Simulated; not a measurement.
CdO: equation of state with PBE

Crystal: CdO.

```
Cd O
1.0
     3.64389    0.00000    0.00000
    -1.82195    3.15571    0.00000
     0.00000    0.00000    5.72849
Cd O
2 2
Direct
  0.33333 0.66667 0.99866
  0.66667 0.33333 0.49866
  0.33333 0.66667 0.38624
  0.66667 0.33333 0.88624
```

Measurements of this composition are mostly on another form, of space group No. 225.

| Quantity | Value |
| --- | --- |
| Program | unnamed code |
| Task | equation of state |
| Functional | PBE |
| Potentials or basis | all-electron LAPW, scalar-relativistic |
| Basis error allowed | 0.001 eV/atom |
| k mesh | 8 × 8 × 5 |
| Occupations | fermi-dirac, width 0.05 eV |
| Spin | no spin polarisation |

```
Equilibrium volume                        : 16.91 Å³/atom
Bulk modulus at fixed shape and positions : 93 GPa
Pressure derivative of the bulk modulus   : 4.6
```

Energy against volume, from the lowest point:
| volume (Å³/atom) | energy (meV/atom) |
| --- | --- |
| 15.480 | 40.97 |
| 15.809 | 23.22 |
| 16.139 | 10.84 |
| 16.468 | 3.27 |
| 16.797 | 0.00 |
| 17.127 | 0.59 |
| 17.456 | 4.63 |

All runs of the series together: 2.3 min on 2 threads of Intel(R) Xeon(R) Platinum 8488C (Sapphire Rapids), with other jobs on the host.

Caveat: the cell was scaled at fixed shape and fractional positions, which overstates the stiffness of a crystal with free parameters, most of all of layers and chains.
